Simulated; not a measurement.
# Infrared modes and screening in BaO (P6_3/mmc)

Perturbation theory with PBEsol on the PBEsol cell, ground state and force constants on a 6×6×4 mesh. The values are computed, spin-unpolarised, and not measurements.

It is hexagonal, P6_3/mmc (No. 194); a = 3.746 Å, c = 6.538 Å in the conventional setting, 19.87 Å³ an atom. Ba has 6 O at 2.71 Å; O has 6 Ba at 2.71 Å.

```yaml
crystal:
  lattice:
    - [3.74644, 0.00000, 0.00000]
    - [-1.87322, 3.24451, 0.00000]
    - [0.00000, 0.00000, 6.53815]
  atoms:
    - { symbol: Ba, position: [0.33333, 0.66667, 0.25000] }
    - { symbol: Ba, position: [0.66667, 0.33333, 0.75000] }
    - { symbol: O, position: [0.00000, 0.00000, 0.50000] }
    - { symbol: O, position: [0.00000, 0.00000, 0.00000] }
```

Optical modes without the longitudinal term:

| ω (cm⁻¹) | degeneracy | IR intensity, summed over the level ((D/Å)²/amu) |
| --- | --- | --- |
| 81 | 2 | 0.00 |
| 135 | 1 | 28.11 |
| 158 | 2 | 0.00 |
| 171 | 1 | 0.00 |
| 208 | 2 | 39.27 |
| 427 | 1 | 0.00 |

The zone-centre optical frequencies run from 81 to 427 cm⁻¹, none imaginary (the rest of the zone wasn't tested). The long-range field leaves the highest mode where it is. Of the real levels 2 are infrared active, the strongest at 208 cm⁻¹.

ε∞: 4.58 along x and y, 4.83 along z. With the ions relaxed, ε⁰ is 16.8 along x and y, 46.2 along z. Born charges, averaged over directions: Ba +2.63, O -2.63 e.

For comparison, on the r2SCAN cell the mean ε∞ is 4.18 with r2SCAN (ground state on 6×6×4; least gap 2.90 eV), 4.52 with PBE (ground state on 6×6×4; least gap 2.53 eV).

The runs are scalar-relativistic, without spin-orbit coupling.

Cost: 8 timed runs behind this took 4.1 to 71 s of wall time each (median 24 s), on 2 threads of Arm Neoverse V2. Among them: PBE band structure (4 atoms), 4.1 s; r2SCAN single point (4 atoms), 6.6 s; PBE relaxation (4 atoms), 8.8 s; PBEsol relaxation (4 atoms), 20 s; r2SCAN relaxation (4 atoms), 29 s; PBEsol phonon run, 41 s. This isn't a like-for-like benchmark. The hosts were shared, so the times are rough. The program was a development build.
